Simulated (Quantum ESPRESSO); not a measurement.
PbI2 under changes of volume

One of the cells (41.788 Å³/atom); the others are scaled copies at fixed shape and fractional positions:

```
Pb I
1.0
     4.55500    0.00000    0.00000
    -2.27750    3.94475    0.00000
     0.00000    0.00000    6.97700
Pb I
1 2
Direct
  0.00000 0.00000 0.00000
  0.66667 0.33333 0.73500
  0.33333 0.66667 0.26500
```

| Item | Value |
| --- | --- |
| Program | Quantum ESPRESSO 7.5 |
| Functional | PBE |
| Potentials or basis | SSSP 1.3 efficiency PBE |
| Cutoff | 748 eV |
| Density cutoff | 5987 eV |
| k mesh | 7 × 7 × 4 |
| Occupations | fermi-dirac, width 0.05 eV |
| Spin | no spin polarisation |

```csv
volume (Å³/atom),energy over the lowest point (meV/atom),pressure (GPa),gap on the mesh (eV)
39.281,59.44,4.0,2.15
40.117,40.67,3.1,2.18
40.953,?,?,?
41.788,14.88,1.7,2.22
42.624,7.08,1.2,2.24
43.460,2.22,0.6,2.25
44.296,0.00,0.1,2.26
```

What does the run at 40.953 Å³/atom give?

Energy over the lowest point 25.96 meV/atom; pressure 2.4 GPa; gap on the mesh 2.20 eV.

Worked out: A Birch-Murnaghan fit of order 3 (a polynomial in V^(-2/3)) to the other rows has its minimum at 44.65 Å³/atom, just outside them, with B0 = V·E''(V) = 23 GPa and B' = 4.6 at fixed shape and positions, which overstates the stiffness. It gives 25.95 meV/atom at 40.953 Å³/atom, against the run's 25.96, and -dE/dV = 2.5 GPa, against 2.4. A parabola through the other rows of the gap, of slope 1.06 eV per unit of ln V (its deformation potential) there, gives 2.20 eV, against the run's 2.20.

Energies are extrapolated to zero smearing.

Caveats: spin-orbit coupling is left out, which as a rule narrows the gap of such compounds by several tenths of an eV; an odd mesh through Γ misses points on the zone boundary, where band edges often lie; this functional lacks dispersion, which binds the layers, so the pressure and a relaxed spacing across them are unreliable.

Run times: 7 timed runs behind this (PBE single point; inputs of 3 atoms) needed 47 to 67 s of wall time each (median 65 s), on 2 MPI ranks of AMD EPYC 7R43 (Zen 3). Launch command: `OMP_NUM_THREADS=1 mpirun -n 2 pw.x -nk 2 -in pw.in > pw.out`. The hosts were shared, so the times are rough.
